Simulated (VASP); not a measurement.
# Settings for InP: self-consistent run

InP, Imm2 (no. 44), 2 atoms in the cell. RPBE; PAW potentials In_d, P (PBE set). VASP 6.6.1. The cell is changed on purpose: last atom moved by 0.08 Å along z, cell strained by +1.0% along z.

Wanted: energy within 10 meV/atom; forces within 0.05 eV/Å.

What the run is for: forces.

Caution: the series after EDIFF ran at its loose choice, so their scatter is partly unfinished convergence.

POSCAR:
```
InP
1.0
    0.0000000000      2.9305000000      2.9598050000
    2.9305000000      0.0000000000      2.9598050000
    2.9305000000      2.9305000000      0.0000000000
In P
1 1
Direct
    0.0000000000      0.0000000000      0.0000000000
    0.7636495500      0.7636495500      0.7363504500
```

The series start from Plane-wave cutoff (eV): 330; k-point mesh: 7 × 7 × 7; Precision mode (PREC): Accurate; Electronic threshold (eV): 1e-6; Bands in all (NBANDS): 19; Aspherical gradient terms in the spheres (LASPH): yes; Electronic algorithm: ALGO=Normal; Support grid and gradient cutoff: ADDGRID=False GGA_COMPAT=False; Delay and inner steps: defaults. Each series keeps the choices made before it, and each single choice may use up half of a tolerance.

## Plane-wave cutoff (eV)

| Plane-wave cutoff (eV) | Energy less reference (meV/atom) | Forces, largest deviation (eV/Å) | SCF iterations |
|---|---|---|---|
| 200 | 72 | 0.008 | 12 |
| 260 | 3 | 0.002 | 14 |
| 290 | 2 | 0.001 | 14 |
| 330 | 2 | 0.000 | 14 |
| 380 | 1 | 0.001 | 14 |
| 450 | 0 | 0.000 | 14 |
| 540 | 0 | 0.000 | 14 |
| 680 (reference) | 0 | 0.000 | 14 |

Chosen: 260, the loosest value from which every tighter one stays within half of the tolerance.

## k-point mesh

| k-point mesh | Energy less reference (meV/atom) | Forces, largest deviation (eV/Å) | SCF iterations |
|---|---|---|---|
| 2 × 2 × 2 | 874 | 0.035 | 15 |
| 3 × 3 × 3 | 189 | 0.014 | 14 |
| 4 × 4 × 4 | 52 | 0.005 | 14 |
| 5 × 5 × 5 | 16 | 0.002 | 14 |
| 7 × 7 × 7 | 2 | 0.000 | 14 |
| 8 × 8 × 8 | 1 | 0.000 | 14 |
| 10 × 10 × 10 | 0 | 0.000 | 14 |
| 13 × 13 × 13 (reference) | 0 | 0.000 | 14 |

Chosen: 7 × 7 × 7.

## Precision mode (PREC)

| Precision mode (PREC) | Energy less reference (meV/atom) | Forces, largest deviation (eV/Å) | SCF iterations | Time (s) |
|---|---|---|---|---|
| SingleN | -26 | 0.004 | 14 | 8.0 |
| Normal | -1 | 0.000 | 14 | 8.1 |
| Accurate (reference) | 0 | 0.000 | 14 | 17 |

Chosen: Normal.

## Electronic threshold (eV)

| Electronic threshold (eV) | Energy less reference (meV/atom) | Forces, largest deviation (eV/Å) | SCF iterations | Time (s) |
|---|---|---|---|---|
| 0.001 | 0 | 0.002 | 10 | 8.7 |
| 0.0001 | 0 | 0.000 | 12 | 8.0 |
| 1e-5 | 0 | 0.000 | 12 | 7.4 |
| 1e-6 | 0 | 0.000 | 14 | 8.1 |
| 1e-7 | 0 | 0.000 | 15 | 11 |
| 1e-8 (reference) | 0 | 0.000 | 16 | 11 |

Chosen: 0.001.

## Bands in all (NBANDS)

| Bands in all (NBANDS) | Energy less reference (meV/atom) | Forces, largest deviation (eV/Å) | SCF iterations | Time (s) |
|---|---|---|---|---|
| 10 | 0 | 0.002 | 9 | 4.1 |
| 11 | 0 | 0.001 | 10 | 5.4 |
| 13 | 0 | 0.001 | 10 | 5.1 |
| 15 | 0 | 0.001 | 10 | 5.6 |
| 19 | 0 | 0.000 | 10 | 8.7 |
| 29 (reference) | 0 | 0.000 | 10 | 9.1 |

Chosen: 10.

## Aspherical gradient terms in the spheres (LASPH)

| Aspherical gradient terms in the spheres (LASPH) | Energy less reference (meV/atom) | Forces, largest deviation (eV/Å) | SCF iterations | Time (s) |
|---|---|---|---|---|
| no | 1 | 0.001 | 9 | 3.0 |
| yes (reference) | 0 | 0.000 | 9 | 4.1 |

Chosen: no.

## Electronic algorithm

| Electronic algorithm | Energy less reference (meV/atom) | Forces, largest deviation (eV/Å) | SCF iterations | Time (s) |
|---|---|---|---|---|
| ALGO=Normal | 0 | 0.000 | 9 | 3.0 |
| ALGO=Fast | 0 | 0.001 | 10 | 3.3 |
| ALGO=VeryFast | 0 | 0.013 | 16 | 4.0 |
| ALGO=All ISEARCH=1 | 0 | 0.005 | 12 | 3.6 |
| ALGO=All ISEARCH=0 | 0 | 0.005 | 12 | 4.0 |
| ALGO=Damped TIME=0.4 | 0 | 0.004 | 15 | 5.0 |
| ALGO=Damped TIME=0.1 | 1 | 0.002 | 24 | 6.4 |

Chosen: ALGO=Normal; no other choice that stays within half of the tolerance saves 30 % of the time.

## Support grid and gradient cutoff

| Support grid and gradient cutoff | Energy less reference (meV/atom) | Forces, largest deviation (eV/Å) | SCF iterations | Time (s) |
|---|---|---|---|---|
| ADDGRID=False GGA_COMPAT=False | 0 | 0.000 | 9 | 3.0 |
| ADDGRID=True GGA_COMPAT=False | 0 | 0.000 | 9 | 4.0 |
| ADDGRID=False GGA_COMPAT=True | 0 | 0.000 | 9 | 4.1 |

Chosen: ADDGRID=False GGA_COMPAT=False.

## Delay and inner steps

| Delay and inner steps | Energy less reference (meV/atom) | Forces, largest deviation (eV/Å) | SCF iterations | Time (s) |
|---|---|---|---|---|
| defaults | 0 | 0.000 | 9 | 3.0 |
| NELMDL=-2 | 1 | 0.001 | 7 | 2.7 |
| NELMDL=-8 | 0 | 0.000 | 12 | 3.7 |
| NELMDL=-12 | 0 | 0.000 | 16 | 4.3 |
| NRMM=2 | 0 | 0.000 | 9 | 3.5 |
| NRMM=6 | 0 | 0.000 | 9 | 3.4 |
| WEIMIN=0.001 | 0 | 0.000 | 9 | 3.0 |

Chosen: defaults.

## All choices together

| Input | Energy less reference (meV/atom) | Forces, largest deviation (eV/Å) | Time (s) |
|---|---|---|---|
| the program's defaults (naive) | 54 | 0.008 | 2.0 |
| chosen settings | 4 | 0.007 | 3.0 |
| reference settings throughout | 0 | 0.000 | 720 |

The tolerance is met.

Values of the reference run: Forces: 0, 0, 0.6532, 0, 0, -0.6532 eV/Å.

## The input

INCAR:
```
SYSTEM = InP
GGA = RP ; ISMEAR = 0
SIGMA = 0.03 ; LWAVE = .False.
LCHARG = .False. ; ISIF = 2
PREC = Normal ; LASPH = .False.
LREAL = .False. ; ALGO = Normal
EDIFF = 0.001 ; NELM = 120
GGA_COMPAT = .False. ; ENCUT = 260
EFERMI = MIDGAP ; NBANDS = 10
ADDGRID = .False.
```

KPOINTS:
```
Automatic mesh
0
Gamma
  7 7 7
  0 0 0
```

Commands:
```
cat potpaw_PBE.64/In_d/POTCAR potpaw_PBE.64/P/POTCAR > POTCAR
mpirun -np 1 vasp_std > vasp.out
```

The chosen input took VASP 6.6.1 3.0 s on 1 core (Intel Xeon Platinum 8259CL @ 2.50GHz (Skylake/Cascade Lake)), a shared host.

## An input that fails: mixing far too strong

VASP's message: ERROR FEXCP: supplied Exchange-correletion table is too small, maximal index : 3951.

Changes against the starting input:
```
- NELM = 120
+ NELM = 81
+ IMIX = 1
+ AMIX = 2.5
+ BMIX = 0.0001
```
